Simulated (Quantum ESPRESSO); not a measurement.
The system is KNbO3.

```
Nb K O
1.0
     3.99600    0.00000    0.00000
     0.00000    3.99600    0.00000
     0.00000    0.00000    4.06300
Nb K O
1 1 3
Direct
  0.50000 0.50000 0.50000
  0.00000 0.00000 0.01800
  0.00000 0.50000 0.54000
  0.50000 0.00000 0.54000
  0.50000 0.50000 0.04400
```

Measurements of this composition are mostly on another form, of space group No. 38.

Base run:

* Program: Quantum ESPRESSO 7.5
* Functional: PBE
* Potentials or basis: PseudoDojo 0.4 FR PBE standard
* Cutoff: 1143 eV
* Density cutoff: 4572 eV
* k mesh: 4 × 4 × 4, shifted
* Occupations: fermi-dirac, width 0.05 eV
* Spin: spin-orbit coupling, no magnetisation

Its results: pressure 3.1 GPa; largest force 0.278 eV/Å; electronic dielectric tensor (diagonal) 6.10, 6.10, 4.72.

**Question.** The run is repeated on the same cell with these changes: functional from PBE to PBEsol; potentials or basis from PseudoDojo 0.4 FR PBE standard to PseudoDojo 0.4 FR PBEsol standard. What comes out?

**Answer.** Pressure -2.2 GPa; largest force 0.262 eV/Å; electronic dielectric tensor (diagonal) 6.20, 6.20, 4.79.

Caveats: the cell is more than 3 GPa from zero pressure, which shifts response properties (some runs).

Two timed runs behind this (inputs of 5 atoms) took 19 min of wall time each, on one thread of Arm Neoverse V1. The hosts were shared, so the times are rough.
